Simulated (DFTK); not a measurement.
# HfS2 (P-3m1) in DFTK: reference runs

Reference runs on HfS2: the cell as given.

Program: DFTK 0.8.2. These are calculated values, not measurements. Logs are shortened: lines on timing, memory, paths and dates and some standing lists are left out, and cuts for length are marked.

**1. Starting point**

The structure is trigonal, space group P-3m1 (No. 164). Conventional cell: a = 3.640 Å, b = 3.640 Å, c = 6.056 Å, α = 90.00°, β = 90.00°, γ = 120.00°. Hf (site symmetry -3m) is surrounded by 6 S at 2.54 Å. S (site symmetry 3m) is surrounded by 3 Hf at 2.54 Å.

The cell is a database's computed one.

**2. Single point, PBE**

run.jl

```julia
using DFTK
using PseudoPotentialData
using Unitful, UnitfulAtomic
using LinearAlgebra, Printf
include("save.jl")
disable_threading()

# lattice vectors are the columns
lattice = austrip(1u"Å") * [    3.63966418    -1.81983209            0.0;
                      0.0   3.1520416411            0.0;
                      0.0            0.0     6.05556247]
symbols   = [:Hf, :S, :S]
positions = [[0.0, 0.0, 0.0],
             [0.3333333333, 0.6666666667, 0.23604795],
             [0.6666666667, 0.3333333333, 0.76395205]]
pseudopotentials = PseudoFamily("dojo.nc.sr.pbe.v0_4_1.standard.upf")
elements = Dict(s => ElementPsp(s, pseudopotentials) for s in unique(symbols))
atoms    = [elements[s] for s in symbols]

build_model(lattice, positions; symmetries=true) =
    model_DFT(lattice, atoms, positions;
              functionals=PBE(),
              temperature=austrip(0.05u"eV"),
              smearing=Smearing.FermiDirac(),
              symmetries)
Ecut  = 35.0  # hartree
kgrid = [8, 8, 5]
tol   = 1e-6
to_GPa = ustrip(uconvert(u"GPa", 1u"hartree/bohr^3"))

model = build_model(lattice, positions)
basis = PlaneWaveBasis(model; Ecut, kgrid)
display(basis)
scfres = self_consistent_field(basis;
                               tol,
                               nbandsalg=AdaptiveBands(model; n_bands_converge=17))
display(scfres.energies)
@printf "Fermi level: %.6f eV\n" ustrip(auconvert(u"eV", something(scfres.εF, NaN)))
forces = compute_forces_cart(scfres)
println("Forces (eV/Å)")
for (s, f) in zip(symbols, forces)
    @printf "%-3s %12.6f %12.6f %12.6f\n" s ustrip.(auconvert.(u"eV/Å", f))...
end
stress = compute_stresses_cart(scfres)
println("Stress (GPa)")
display(round.(stress * to_GPa; digits=4))
println("Levels at the first k-point (eV): ", round.(ustrip.(auconvert.(u"eV", scfres.eigenvalues[1][1:scfres.n_bands_converge])); digits=4))
save_scf!(scfres; forces, stress)
```

Potentials or basis: dojo.nc.sr.pbe.v0_4_1.standard.upf (PBE).

Run with:

```sh
$ julia --threads=1 run.jl  # save.jl only writes the numbers to a file and isn't shown; printed stress counts tension as positive; times include loading and compiling
```

What it wrote:

```text
PlaneWaveBasis discretization:

    Ecut                 : 35.0 Ha
    fft_size             : (40, 40, 64), 102400 total points
    kgrid                : MonkhorstPack([8, 8, 5])
    num.   red. kpoints  : 320
    num. irred. kpoints  : 40

    Discretized Model(gga_x_pbe+gga_c_pbe, 3D):
        lattice (in Bohr)    : [6.87797   , -3.43898  , 0         ]
                               [0         , 5.9565    , 0         ]
                               [0         , 0         , 11.4434   ]
        unit cell volume     : 468.82 Bohr³

        atoms                : HfS₂
        pseudopot. family    : PseudoFamily("dojo.nc.sr.pbe.v0_4_1.standard.upf")

        num. electrons       : 24
        spin polarization    : none
        temperature          : 0.0018375 Ha
        smearing             : DFTK.Smearing.FermiDirac()

        terms                : Kinetic()
                               AtomicLocal()
                               AtomicNonlocal()
                               Ewald(nothing)
                               PspCorrection()
                               Hartree()
                               Xc(gga_x_pbe, gga_c_pbe)
                               Entropy()
n     Energy            log10(ΔE)   log10(Δρ)   Diag   Δtime
---   ---------------   ---------   ---------   ----   ------
  1   -78.59977703848                   -0.77    6.7    13.2s
  2   -78.65696332395       -1.24       -1.28    2.4    6.86s
  3   -78.66016296926       -2.49       -1.78    3.9    8.37s
  4   -78.66023771604       -4.13       -2.88    1.2    6.16s
  5   -78.66024674385       -5.04       -2.95    5.2    9.88s
  6   -78.66024742160       -6.17       -3.28    1.0    5.13s
  7   -78.66024769081       -6.57       -4.18    2.1    7.30s
  8   -78.66024770715       -7.79       -4.57    4.4    8.46s
  9   -78.66024770774       -9.23       -5.26    2.0    6.38s
 10   -78.66024770778      -10.42       -5.42    3.2    8.83s
 11   -78.66024770779      -10.87       -6.24    1.8    5.66s
Energy breakdown (in Ha):
    Kinetic             22.1192812
    AtomicLocal         -59.9423572
    AtomicNonlocal      5.7771616
    Ewald               -46.5583702
    PspCorrection       2.0467179
    Hartree             18.5247192
    Xc                  -20.6274001
    Entropy             -0.0000000

    total               -78.660247707790
Fermi level: 5.008266 eV
Forces (eV/Å)
Hf      0.000000    -0.000000     0.000000
S       0.000000    -0.000000     0.195372
S      -0.000000     0.000000    -0.195372
Stress (GPa)
3×3 StaticArraysCore.SMatrix{3, 3, Float64, 9} with indices SOneTo(3)×SOneTo(3):
 -1.4555   0.0      0.0
  0.0     -1.4555   0.0
  0.0      0.0     -2.2808
Levels at the first k-point (eV): [-57.5977, -26.2431, -26.134, -26.134, -8.5917, -6.9379, -0.1366, 1.6494, 1.6494, 4.3344, 4.3574, 4.3574, 6.4443, 6.4443, 7.1262, 9.925, 9.9862]
```

It took 4 min on 1 thread of Intel Xeon Platinum 8488C (Sapphire Rapids), shared host; peak memory 2.3 GiB.

What came out:

```
Free energy            : -2140.4544 eV
Pressure               : 1.7 GPa
Largest force          : 0.195 eV/Å
Band gap on the k mesh : 1.23 eV, indirect (least direct gap 1.94 eV)
```

Forces in eV/Å, atoms in the order of the input:
```
Hf   0.000  0.000  0.000
S    0.000  0.000  0.195
S    0.000  0.000 -0.195
```

Stress tensor (GPa, compression positive):
```
1.46 0.00 0.00
0.00 1.46 0.00
0.00 0.00 2.28
```

Levels at points of the mesh, in eV from the valence-band top:
| k point | band 9 | band 10 | band 11 | band 12 | band 13 | band 14 | band 15 | band 16 |
| --- | --- | --- | --- | --- | --- | --- | --- | --- |
| (0.00, 0.00, 0.00) | -2.74 | -0.06 | -0.04 | -0.04 | 2.05 | 2.05 | 2.73 | 5.53 |
| (-0.50, 0.00, 0.00) | -2.43 | -2.37 | -1.74 | -1.23 | 1.35 | 4.09 | 4.10 | 6.39 |

Caveat: spin-orbit coupling is left out, which moves the levels of the heavy elements; an odd mesh through Γ misses points on the zone boundary, where band edges often lie; this functional lacks dispersion, which binds the layers, so the pressure and a relaxed spacing across them are unreliable.

**3. How close it comes**

Step 2. The gap isn't set beside the measured one, since this odd mesh misses points on the zone boundary.
